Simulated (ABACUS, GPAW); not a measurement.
Given: the input of a run of GPAW 26.7.0 (ASE script) on MnBr2. Atoms were shifted at random by some hundredths of an Å from the given cell, which wasn't relaxed again for these runs. 

Contents of run.py:

```python
from ase import Atoms
from ase.dft.bandgap import bandgap
from ase.io import write
from ase.units import GPa
from ase.parallel import parprint
from gpaw import GPAW, PW, setup_paths

setup_paths.insert(0, '.')

atoms = Atoms(['Br', 'Br', 'Mn'],
              cell=[[3.82, 0.0, 0.0],
                    [-1.91, 3.3082170425, 0.0],
                    [0.0, 0.0, 6.19]],
              scaled_positions=[[0.668001, 0.340082, 0.753582],
                                [0.348283, 0.68237, 0.24341],
                                [-0.000475, -0.007587, -0.000601]],
              pbc=True)
atoms.set_initial_magnetic_moments([0.0, 0.0, 4.0])

calc = GPAW(mode=PW(600),
            xc='PBEsol',
            kpts={'size': (8, 8, 5), 'gamma': True},
            occupations={'name': 'fermi-dirac', 'width': 0.05},
            nbands=27,
            convergence={'density': 1e-05, 'energy': 1e-05},
            maxiter=150,
            txt='gpaw.txt')
atoms.calc = calc
energy = atoms.get_potential_energy()
forces = atoms.get_forces()
stress = atoms.get_stress()
calc.write('gs.gpw')
write('result.traj', atoms)
parprint(f'Energy: {energy:.6f} eV')
parprint('Forces (eV/A):')
parprint(forces.round(4))
parprint('Stress (GPa):', (stress / GPa).round(3))
parprint('Moments:', calc.get_magnetic_moments().round(3))
parprint('Fermi level:', round(calc.get_fermi_level(), 4), 'eV')
parprint(f'Gap: {bandgap(calc)[0]:.4f} eV, direct: {bandgap(calc, direct=True)[0]:.4f} eV')
```

Potentials or basis: PAW data sets generated in the run's folder for this functional, pw.

Run with:

```bash
$ gpaw-setup -f PBEsol Br Mn
$ OMP_NUM_THREADS=1 mpirun -n 4 gpaw python run.py
```

Translate it to ABACUS 3.10.1. Potentials or basis there: PseudoDojo NC SR 0.4.1 PBEsol standard, plane waves, cutoff 1320 eV.

As run (cutoffs and basis follow the program's own potentials, and thresholds, step limits or extra output files can differ):

File INPUT:

```
INPUT_PARAMETERS
suffix              MnBr2
calculation         scf
basis_type          pw
pseudo_dir          ./
symmetry            1
dft_functional      pbesol
ecutwfc             97
pseudo_rcut         7
nspin               2
nbands              21
ks_solver           dav
smearing_method     fd
smearing_sigma      0.00367493
scf_thr             1e-08
scf_nmax            100
mixing_type         broyden
mixing_beta         0.4
cal_force           1
cal_stress          1
kpar                4
```

The input STRU:

```
ATOMIC_SPECIES
Br 79.9040 Br.upf
Mn 54.9380 Mn.upf

LATTICE_CONSTANT
1.8897261246

LATTICE_VECTORS
3.8200000000 0.0000000000 0.0000000000
-1.9100000000 3.3082170425 0.0000000000
0.0000000000 0.0000000000 6.1900000000

ATOMIC_POSITIONS
Direct

Br
0.0
2
0.6680010000 0.3400820000 0.7535820000 1 1 1 mag 0
0.3482830000 0.6823700000 0.2434100000 1 1 1 mag 0

Mn
0.0
1
-0.0004750000 -0.0075870000 -0.0006010000 1 1 1 mag 4
```

Contents of KPT:

```
K_POINTS
0
Gamma
8 8 5 0 0 0
```

Potentials or basis: PseudoDojo NC SR 0.4.1 PBEsol standard, plane waves.

The run is started by

```console
$ OMP_NUM_THREADS=1 mpirun -np 4 abacus > log
```

Both were run:

|  | GPAW | ABACUS |
| --- | --- | --- |
| Pressure | -0.4 GPa | -0.6 GPa |
| Largest force | 0.188 eV/Å | 0.214 eV/Å |
| Net moment | 5.00 μB per cell | 5.00 μB per cell |

The magnetic state is the one that the start led to; the real crystal's order can differ.

The undisturbed cell isn't at this level's minimum, so the move can lower the energy.

Pressure is positive in compression.

Wall time with 3 atoms in the input: PBEsol single point in GPAW, 62 s, on 4 MPI ranks of Intel Xeon 6975P-C (Granite Rapids). The hosts were shared with other jobs.
